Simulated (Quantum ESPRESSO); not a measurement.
Crystal: NdN.

```
CELL_PARAMETERS angstrom
0.00000 2.56600 2.56600
2.56600 0.00000 2.56600
2.56600 2.56600 0.00000
ATOMIC_POSITIONS crystal
Nd 0.50000 0.50000 0.50000
N 0.00000 0.00000 0.00000
```

Base run:

```yaml
Program: Quantum ESPRESSO 7.5
Functional: PBEsol
Potentials_or_basis: SSSP 1.3 efficiency PBE
Cutoff: 816 eV
Density_cutoff: 6531 eV
k_mesh: 9 × 9 × 9
Occupations: fermi-dirac, width 0.05 eV
Spin: collinear spin, ferromagnetic start
Starting_moments: "[3.0, 0.0] μB"
Hubbard_terms: Nd f U = 2 eV
```

Its results: band gap on the k mesh none (metal or under the smearing width); pressure -4.7 GPa; net moment 3.00 μB per cell; site moments Nd +2.93; N -0.13 μB.

After a change of settings the same cell gave: band gap on the k mesh none (metal or under the smearing width); pressure -9.9 GPa; net moment 2.99 μB per cell; site moments Nd +2.98; N -0.29 μB. Which change was it?
A. hubbard terms from Nd f U = 2 eV to Nd f U = 5 eV
B. hubbard terms from Nd f U = 2 eV to Nd f U = 3 eV
C. hubbard terms from Nd f U = 2 eV to none; hubbard projectors from atomic to ortho-atomic

B.

Caveats: the potentials were made for another functional, which shifts forces and pressure; the magnetic or orbital state may not be the lowest; spin-orbit coupling is left out, which moves the levels of the heavy elements.

Wall-clock times with 2 atoms in the input: PBEsol single point, 1.7 min; PBEsol+U single point (7 runs), 79 s to 2.5 min each. They ran on one thread of Intel Xeon 6975P-C (Granite Rapids). Launch command of the longest: `OMP_NUM_THREADS=1 pw.x -in pw.in > pw.out`. This isn't a like-for-like benchmark. The hosts were shared, so the times are rough.
